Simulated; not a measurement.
# LiNbO$_{3}$: two-dimensional strain map

Computed with DFT r2SCAN, scalar-relativistic, plane waves, PAW. Settings: plane waves to 500 eV, k-mesh 6×6×6 (Γ-centred), Gaussian smearing 0.05 eV. No spin polarisation. Energies are free energies at this smearing, counted from the undisturbed cell; pressure is positive in compression.

The undisturbed cell (relaxed at this level; this form isn't the usual structure):

```xyz
10
Lattice="2.6045 1.5037 4.7387 -2.6045 1.5037 4.7387 0.0000 -3.0074 4.7387" Properties=species:S:1:pos:R:3 pbc="T T T"
Li    0.0000    0.0000    5.0705
Li    0.0000    0.0000    9.1454
Nb    0.0000    0.0000    2.0439
Nb    0.0000    0.0000   12.1720
O    -1.0271    1.6338    8.2136
O    -0.9014   -1.7064    8.2136
O     1.9285    0.0726    8.2136
O     1.0271   -1.6338    6.0024
O     0.9014    1.7064    6.0024
O    -1.9285   -0.0726    6.0024
```

The cell is strained by p along both x and y and by q along z, fractional coordinates fixed. Points are written (p, q).

p was sampled at -0.050, -0.025, 0.000, 0.025, 0.050 and q at -0.050, -0.025, 0.000, 0.025, 0.050.

Q: Where on the computed points is the energy highest, and how high?

A: At (-0.050, -0.050): 186.5 meV/atom.

Q: Away from (0, 0), which computed point is lowest?

A: (0.000, 0.025): 5.3 meV/atom.

The map, in meV/atom:

| p \ q | -0.050 | -0.025 | 0.000 | 0.025 | 0.050 |
| --- | --- | --- | --- | --- | --- |
| -0.050 | 186.5 | 141.4 | 110.7 | 93.0 | 87.1 |
| -0.025 | 73.0 | 42.9 | 26.0 | 21.0 | 26.7 |
| 0.000 | 23.6 | 5.7 | 0.0 | 5.3 | 20.4 |
| 0.025 | 27.6 | 19.7 | 23.1 | 36.6 | 59.2 |
| 0.050 | 76.0 | 76.3 | 86.9 | 106.9 | 135.3 |

Timing: 25 of the runs behind this (r2SCAN single point; inputs of 10 atoms) took 7.2 to 9.7 s of wall time each (median 7.7 s), on 2 threads of AMD EPYC 7R43 (Zen 3). Launch command: `dft run input.yaml --threads 2 --pin off --max-ram 5120MiB --backend cpu --events-out ev --progress --plain --runs-dir out`. The hosts were shared, and the program was a development build.
